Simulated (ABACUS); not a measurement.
# MnAu under changes of volume

One of the cells (16.827 Å³/atom); the others are scaled copies at fixed shape and fractional positions:

```
Au Mn
1.0
     3.18872    0.00000    0.00000
     0.00000    3.18872    0.00000
     0.00000    0.00000    3.30986
Au Mn
1 1
Direct
  0.00000 0.00000 0.00000
  0.50000 0.50000 0.50000
```

The cell comes from a database or a generator and needn't be the stable form of this composition.

```yaml
Program: ABACUS 3.10.1
Functional: PBE
Potentials_or_basis: PseudoDojo NC SR 0.4.1 PBE standard
Cutoff: 1320 eV
Density_cutoff: 5279 eV
Basis: plane waves
k_mesh: 8 × 8 × 8
Occupations: fermi-dirac, width 0.05 eV
Spin: collinear spin, ferromagnetic start
Starting_moments: "[0.0, 4.0] μB"
```

```csv
volume (Å³/atom),energy over the lowest point (meV/atom),pressure (GPa),moment (μB per cell)
15.818,17.19,6.7,4.02
16.154,6.20,3.9,4.08
16.491,0.64,1.4,4.13
16.827,0.00,-0.8,4.17
17.164,3.83,-2.8,4.21
17.500,?,?,?
17.837,23.10,-6.3,4.26
```

What does the run at 17.500 Å³/atom give?

Energy over the lowest point 11.68 meV/atom; pressure -4.7 GPa; moment 4.24 μB per cell.

Worked out: A Birch-Murnaghan fit of order 3 (a polynomial in V^(-2/3)) to the other rows has its minimum at 16.70 Å³/atom with B0 = V·E''(V) = 109 GPa and B' = 4.1 at fixed shape and positions, which overstates the stiffness. It gives 11.64 meV/atom at 17.500 Å³/atom, against the run's 11.68, and -dE/dV = -4.6 GPa, against -4.7. A parabola through the other rows of the moment, of slope 0.076 μB per Å³/atom there, gives 4.24 μB, against the run's 4.24.

Energies are extrapolated to zero smearing.

Run times: 7 timed runs behind this (PBE equation of state; inputs of 2 atoms) took 79 to 83 s of wall time each (median 82 s), on 4 MPI ranks of Intel Xeon Platinum 8259CL (Skylake/Cascade Lake). Launch command: `OMP_NUM_THREADS=1 mpirun -np 4 abacus > log`. The hosts were shared with other jobs, which can slow a run.
